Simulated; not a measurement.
Ti2CN:

```
Ti N C
1.0
     1.51362    0.87389    4.95553
    -1.51362    0.87389    4.95553
     0.00000   -1.74778    4.95553
Ti N C
2 1 1
Direct
  0.25077 0.25077 0.25077
  0.74923 0.74923 0.74923
  0.50000 0.50000 0.50000
  0.00000 0.00000 0.00000
```

The cell comes from a database or a generator and needn't be the stable form of this composition.

```yaml
Program: an electronic-structure code
Task: single point
Functional: PBEsol
Potentials_or_basis: all-electron LAPW, scalar-relativistic
Cutoff: 334 eV (chosen from the basis error)
Basis_error_allowed: 0.001 eV/atom
k_mesh: 10 × 10 × 10
Occupations: fermi-dirac, width 0.05 eV
Spin: no spin polarisation
```

On this cell: pressure -6.8 GPa; largest force 0.103 eV/Å; band gap on the k mesh none (metal or under the smearing width).

The same run follows on a disturbed copy (atoms moved at random, drawn with an rms of 0.05 Å):

```
CELL_PARAMETERS angstrom
1.51362 0.87389 4.95553
-1.51362 0.87389 4.95553
0.00000 -1.74778 4.95553
ATOMIC_POSITIONS crystal
Ti 0.23306 0.27466 0.23657
Ti 0.74514 0.73594 0.75875
N 0.51715 0.48851 0.49478
C 0.99307 0.00968 0.01028
```

Q: What does the disturbed cell give?

A: The energy (extrapolated to zero smearing) moves by +33.6 meV/atom; pressure -5.1 GPa; largest force 1.632 eV/Å; band gap on the k mesh none (metal or under the smearing width).

Forces in eV/Å, atoms in the order of the input:
```
Ti   0.654 -0.219  0.713
Ti  -0.167  0.253  0.973
N   -0.745 -0.182 -0.082
C    0.259  0.148 -1.604
```

Stress tensor (GPa, compression positive):
```
-4.69 -0.54 -0.93
-0.54 -5.75  0.99
-0.93  0.99 -4.86
```

The runs don't all hold the same shells in valence.

Run times: of two timed runs behind this (PBEsol single point; inputs of 4 atoms), the shorter took 29 s of wall time and the longer 4.1 min, on 2 threads of Arm Neoverse V2. Launch command: `dft run input.yaml --threads 2 --pin off --max-ram 8192MiB --backend cpu --events-out ev --progress --plain --runs-dir out`. The hosts were shared, so the times are rough. The program was a development build.
